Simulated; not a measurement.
The system is EuCd2P2.

```
Eu Cd P
1.0
     4.33973    0.00000    0.00000
    -2.16986    3.75832    0.00000
     0.00000    0.00000    7.13262
Eu Cd P
1 2 2
Direct
  0.00000 0.00000 0.00000
  0.33333 0.66667 0.63841
  0.66667 0.33333 0.36159
  0.33333 0.66667 0.24703
  0.66667 0.33333 0.75297
```

The cell is a database's computed one.

```yaml
Program: an electronic-structure code
Task: relaxation of cell and atoms
Functional: BLYP
Potentials_or_basis: built-in PAW
Cutoff: "420 eV (not typed: the program's choice for these potentials)"
k_mesh: 7 × 7 × 4
Occupations: fermi-dirac, width 0.05 eV
Spin: collinear spin, ferromagnetic start
Starting_moments: "[7.0, 0.0, 0.0, 0.0, 0.0] μB"
```

At the start: volume 23.27 Å³/atom.

Where does the relaxation end?

It ends after 6 steps and the volume is 25.13 Å³/atom (+8.0 %); space group P-3m1 (No. 164, to 0.05 Å); moment 6.95 μB per cell.

The path:
```csv
step,energy change (eV),largest force (eV/Å),volume (Å³)
1,0.0000,0.2531,116.33
2,-0.0987,0.1644,129.02
3,-0.1235,0.0361,126.26
4,-0.1247,0.0130,125.56
5,-0.1249,0.0049,125.65
6,-0.1284,0.0051,125.65
```

Final structure:
```cif
data_structure
_symmetry_space_group_name_H-M 'P 1'
_symmetry_Int_Tables_number 1
_cell_length_a 4.4563
_cell_length_b 4.4563
_cell_length_c 7.3059
_cell_angle_alpha 90.000
_cell_angle_beta 90.000
_cell_angle_gamma 120.000
_cell_volume 125.65
loop_
_atom_site_label
_atom_site_type_symbol
_atom_site_fract_x
_atom_site_fract_y
_atom_site_fract_z
_atom_site_occupancy
Eu1 Eu 0.00000 0.00000 0.00000 1
Cd1 Cd 0.33333 0.66667 0.63982 1
Cd2 Cd 0.66667 0.33333 0.36018 1
P1 P 0.33333 0.66667 0.24546 1
P2 P 0.66667 0.33333 0.75454 1
```

Caveat: the plane-wave basis is chosen anew once the cell has moved, so the energies of steps on either side of that aren't comparable; a cell with one magnetic atom can't hold antiferromagnetic order, which such compounds often take; without U or exact exchange the f levels are misplaced, which can close gaps and shift moments and volumes; the PAW data sets come from PBE, with cores solved anew for the run's functional, which leaves a small shift of forces and pressure.

The BLYP cell relaxation behind this (5 atoms in its input) needed 29 s of wall time on 2 threads of AMD EPYC 9R14 (Zen 4), with a peak memory of 0.65 GiB. The command was `dft run input.yaml --threads 2 --pin off --max-ram 5632MiB --backend cpu --events-out ev --progress --plain --runs-dir out`. The host was shared with other jobs. The program was a development build.
